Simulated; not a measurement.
## Two runs on ZrIr

The cell is COD entry 1523583, as deposited and not checked against the literature; nothing was relaxed. The listed cell was then made from it by scaling, straining or moving an atom.

First run: DFT, r2SCAN, PAW with the program's default frozen-core files, scalar-relativistic.

Command: `dft run input.yaml --threads 1 --pin off --max-ram 2048MiB --backend cpu --events-out ev --progress --plain --runs-dir out` The run took 10 s on 1 thread of Arm Neoverse V1, on a shared host, peak memory 0.45 GiB.

```yaml
crystal:
  lattice:
    - [3.3616629019, 0.0, 0.0]
    - [0.0, 3.3616629019, 0.0]
    - [0.0, 0.0, 3.3616629019]
  atoms:
    - { symbol: Zr, position: [0.5, 0.5, 0.5] }
    - { symbol: Ir, position: [0.0, 0.0, 0.0] }
kpoints:
  mp_grid: { grid: [10, 10, 10] }
scf:
  occupations: { method: fermi_dirac, width: 0.05 }
hamiltonian:
  xc: r2scan
  pseudopotentials: { kind: paw }
output:
  forces: true
  stress: true
  eigenvalues: true
  efg: { contact_densities: true }
```

Result: converged; pressure -10.91 GPa; 7 SCF iterations.

Spin polarisation is left out, and whether a magnetic state lies lower isn't shown here.

No spin–orbit coupling, which matters for the heavy atoms here.

The input is then changed:

```diff
@@ -10,5 +10,5 @@
   mp_grid: { grid: [10, 10, 10] }
 scf:
-  occupations: { method: fermi_dirac, width: 0.05 }
+  occupations: { method: tetrahedron_uncorrected }
 hamiltonian:
   xc: r2scan
```

Question: What does the second run give?

Answer: It converged; energy at zero smearing +33.8 meV/atom from the first run; pressure -10.54 GPa; 7 SCF iterations.
